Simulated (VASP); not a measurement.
Input of a VASP 6.6.1 run:

File INCAR:

```
SYSTEM = LaZn
  ALGO = Fast
  EDIFF = 1E-6
  ENCUT = 520
  GGA = PS
  ISIF = 2
  ISMEAR = 0
  LASPH = .TRUE.
  LCHARG = .FALSE.
  LREAL = .FALSE.
  LWAVE = .FALSE.
  NBANDS = 18
  NELM = 80
  PREC = Accurate
  SIGMA = 0.1
```

KPOINTS

```
k-points
0
G
  12 12 12
  0 0 0
```

File POSCAR:

```
LaZn
1.0
    3.6891763101      0.0000000000      0.0000000000
    0.0000000000      3.6891763101      0.0000000000
    0.0000000000      0.0000000000      3.6891763101
La Zn
1 1
Direct
    0.5000000000      0.5000000000      0.5000000000
    0.0000000000      0.0000000000      0.0000000000
```

Potentials or basis: VASP PAW PBE potentials, release 64 (La, Zn).

The run is started by

```sh
$ cat potpaw_PBE.64/La/POTCAR potpaw_PBE.64/Zn/POTCAR > POTCAR
$ mpirun -np 1 vasp_std > vasp.out
```

Q: Estimate the pressure.

A: -0.1 GPa.

Q: What does it give for the band gap on the k mesh?

A: None (metal or under the smearing width).

Caveat: the PAW data sets were made with another functional, which shifts forces and pressure a little. The run has no spin-orbit coupling, so splittings on La are missing.

Cost: the PBEsol single point behind this (2 atoms in its input) took 1.7 min of wall time on one MPI rank of Intel Xeon Platinum 8488C (Sapphire Rapids). The host was shared, so the time is rough.
